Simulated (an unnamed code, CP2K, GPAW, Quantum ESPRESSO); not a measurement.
# Cost and result for the equilibrium volume of Pb

It takes space group Fd-3m (No. 227, cubic). The conventional cell has a = 6.878 Å, b = 6.878 Å, c = 6.878 Å, α = 90.00°, β = 90.00°, γ = 90.00°. Around Pb (site symmetry -43m) lie 4 Pb at 2.98 Å.

This isn't the form of Pb at room conditions, which is fcc.

```tsv
rung	level	program and potentials	cutoff (eV)	k mesh	smearing	task	core time	chip	equilibrium volume (Å³/atom)	notes
meta-GGA	r2SCAN	CP2K, POTENTIAL_UZH Pb GTH-SCAN-q4; TZVP-MOLOPT-SCAN-GTH basis	-	7 × 7 × 7	fermi-dirac 0.05	equation of state	-	Arm Neoverse V2	38.65	atomic basis
GGA	PBEsol	GPAW, PAW data sets generated for this functional	600	7 × 7 × 7	fermi-dirac 0.05	equation of state	-	Arm Neoverse V2	40.85	-
GGA	PBEsol	unnamed code, all-electron LAPW, scalar-relativistic	-	7 × 7 × 7	fermi-dirac 0.05	equation of state	3.5 min	Intel Xeon Skylake/Cascade Lake	41.26	-
GGA	PBEsol	Quantum ESPRESSO, GBRV 1.5 PBEsol	612	7 × 7 × 7	fermi-dirac 0.05	relaxation of cell and atoms	-	Arm Neoverse N1	41.04	-
GGA + dispersion	PBEsol+D3(zero damping)	Quantum ESPRESSO, GBRV 1.5 PBEsol	612	7 × 7 × 7	fermi-dirac 0.05	relaxation of cell and atoms	-	Arm Neoverse N1	40.13	-
GGA + dispersion	PBEsol+D4	Quantum ESPRESSO, GBRV 1.5 PBEsol	612	7 × 7 × 7	fermi-dirac 0.05	relaxation of cell and atoms	-	Arm Neoverse N1	40.15	-
```

Times are single runs on shared hosts, so they are rough; meshes, cutoffs and the tasks' sizes weigh on the time. All rows: no spin polarisation. Smearing widths are in eV. For a metal such meshes aren't converged. Meshes are those of the run's cell of 2 atoms unless a note names another. Relaxations start from the cell shown or near it and stop with a little pressure left. Runs on faulty files, with rough fits or with known faults for this quantity aren't shown. PBE isn't shown for this crystal. No row holds spin-orbit coupling.

By rung: GGA 40.85 to 41.26; GGA + dispersion 40.13 to 40.15; meta-GGA in atomic bases 38.65 (Å³/atom).

In the diamond structure, lead fills space poorly: each atom has far fewer neighbours than in the fcc metal, and the volume per atom is much larger even though the individual contacts are shorter. Tetrahedral bonding would need the 6s electrons to mix with 6p, but relativistic contraction lowers and tightens 6s, which makes this mixing unfavourable and helps explain why lead, unlike its lighter group members, prefers close packing.

The plain PBEsol volumes agree closely across the three codes. With code and potentials unchanged, dispersion lowers the volume from 41.04 to 40.13 or 40.15 Å³/atom, as an added pairwise attraction should. The agreement between the two corrections doesn't show that such a term suits a metal, where mobile electrons screen it. The r2SCAN value of 38.65 Å³/atom is the smallest, but it can't be credited to the functional alone, since the four-electron potential, which leaves 5d in the core, may contribute as well. Equilibrium volumes alone don't give the energy separating this structure from fcc.

Quantum ESPRESSO was version 7.5.
